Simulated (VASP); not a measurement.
Set up this calculation in VASP 6.6.1, as the native input.

* Task: single point
* Functional: PBE
* Potentials or basis: VASP PAW PBE potentials, release 64 (Zr_sv, S)
* Cutoff: 520 eV
* k mesh: 2 × 2 × 2
* Occupations: gaussian, width 0.05 eV
* Spin: no spin polarisation
* Cell repeated: 2 × 2 × 2
* Further INCAR settings: LREAL = Auto; ALGO = Fast; EDIFF = 1e-05

The structure of ZrS3 lies in POSCAR:

```
ZrS3
1.0
   10.3569685468      0.0000000000      0.0000000000
    0.0000000000      7.3032493200      0.0000000000
   -2.3764353176      0.0000000000     18.2416323940
Zr S
16 48
Direct
    0.3587460000      0.1283750000      0.1746500000
    0.3540140000      0.1287190000      0.6748410000
    0.3562030000      0.6273870000      0.1747060000
    0.3586790000      0.6251170000      0.6750060000
    0.8553060000      0.1243310000      0.1733140000
    0.8592450000      0.1251630000      0.6736260000
    0.8553590000      0.6239440000      0.1741200000
    0.8572020000      0.6303160000      0.6757620000
    0.1344600000      0.3672400000      0.3256060000
    0.1412380000      0.3758780000      0.8262510000
    0.1483710000      0.8704320000      0.3252720000
    0.1485470000      0.8776570000      0.8269840000
    0.6409540000      0.3682300000      0.3261690000
    0.6424370000      0.3699580000      0.8247700000
    0.6421330000      0.8711190000      0.3257320000
    0.6424650000      0.8751460000      0.8250610000
    0.2401490000      0.3786610000      0.0886210000
    0.2357490000      0.3780050000      0.5872690000
    0.2411990000      0.8705970000      0.0895980000
    0.2381310000      0.8698700000      0.5875770000
    0.7380940000      0.3761210000      0.0864780000
    0.7349240000      0.3758200000      0.5873260000
    0.7383680000      0.8781200000      0.0853820000
    0.7389320000      0.8800310000      0.5876040000
    0.2594390000      0.1280900000      0.4123230000
    0.2637280000      0.1235820000      0.9094690000
    0.2616660000      0.6231690000      0.4131810000
    0.2618020000      0.6183010000      0.9099410000
    0.7640110000      0.1277920000      0.4108530000
    0.7618660000      0.1268300000      0.9126770000
    0.7641950000      0.6260540000      0.4117500000
    0.7600930000      0.6293370000      0.9082050000
    0.3801290000      0.3751360000      0.2740530000
    0.3823580000      0.3723250000      0.7778150000
    0.3811640000      0.8777490000      0.2784010000
    0.3816060000      0.8714030000      0.7739060000
    0.8858870000      0.3745430000      0.2752640000
    0.8818080000      0.3742140000      0.7777980000
    0.8808970000      0.8750560000      0.2752220000
    0.8826800000      0.8707530000      0.7774920000
    0.1224150000      0.1187370000      0.2195470000
    0.1203410000      0.1354660000      0.7219570000
    0.1149920000      0.6274190000      0.2222200000
    0.1176670000      0.6235700000      0.7244780000
    0.6176910000      0.1261410000      0.2233130000
    0.6161260000      0.1236860000      0.7220400000
    0.6185380000      0.6203830000      0.2218060000
    0.6231320000      0.6247820000      0.7235140000
    0.0642630000      0.1232710000      0.4116710000
    0.0636620000      0.1261600000      0.9101410000
    0.0648830000      0.6225750000      0.4103100000
    0.0608740000      0.6233960000      0.9147230000
    0.5586560000      0.1256580000      0.4085310000
    0.5627740000      0.1286950000      0.9116580000
    0.5613090000      0.6259510000      0.4131990000
    0.5648690000      0.6331020000      0.9123910000
    0.4353890000      0.3744830000      0.0878340000
    0.4375130000      0.3748770000      0.5882390000
    0.4320760000      0.8784080000      0.0870080000
    0.4342310000      0.8776200000      0.5901190000
    0.9382090000      0.3756620000      0.0864200000
    0.9450200000      0.3786160000      0.5860790000
    0.9342870000      0.8753570000      0.0853960000
    0.9380830000      0.8731140000      0.5899700000
```

The cell comes from a database or a generator and needn't be the stable form of this composition.

The cell isn't the ideal one: supercell [2, 2, 2], atoms moved at random, drawn with an rms of 0.05 Å.

These files were run (other wordings do the same):

INCAR

```
PREC     = Accurate       # precision mode
ENCUT    = 520            # plane-wave cutoff, eV
EDIFF    = 1E-5           # SCF threshold, eV
ISMEAR   = 0              # smearing method
SIGMA    = 0.05           # smearing width, eV
LREAL    = Auto         
LASPH    = True           # aspherical terms in the spheres
NELM     = 100            # most SCF steps
ALGO     = Fast           # electronic algorithm
ISIF     = 2              # what is computed and relaxed
LWAVE    = False          # write WAVECAR
LCHARG   = False          # write CHGCAR
GGA      = PE             # functional
NSIM     = 16           
LUSENCCL = False
```

KPOINTS

```
Automatic mesh
0
Gamma
  2 2 2
```

Potentials or basis: VASP PAW PBE potentials, release 64 (Zr_sv, S).

Run with:

```bash
$ cat potpaw_PBE.64/Zr_sv/POTCAR potpaw_PBE.64/S/POTCAR > POTCAR
$ mpirun -np 1 vasp_std > vasp.out
```

It gave:

```json
{
  "Pressure": "0.9 GPa",
  "Largest force": "1.732 eV/Å",
  "Band gap on the k mesh": "1.09 eV"
}
```

Caveat: the k mesh is coarse (spacing up to 0.43 Å⁻¹), so the values aren't converged; forces of over 1 eV/Å show positions far from the minimum, so gaps and moduli don't describe the material at rest.

Run time: 2.9 min on 1 × NVIDIA H100 80GB with 1 thread of AMD EPYC 7R13 Processor (Zen 3) (shared host), peak memory 4.5 GiB.
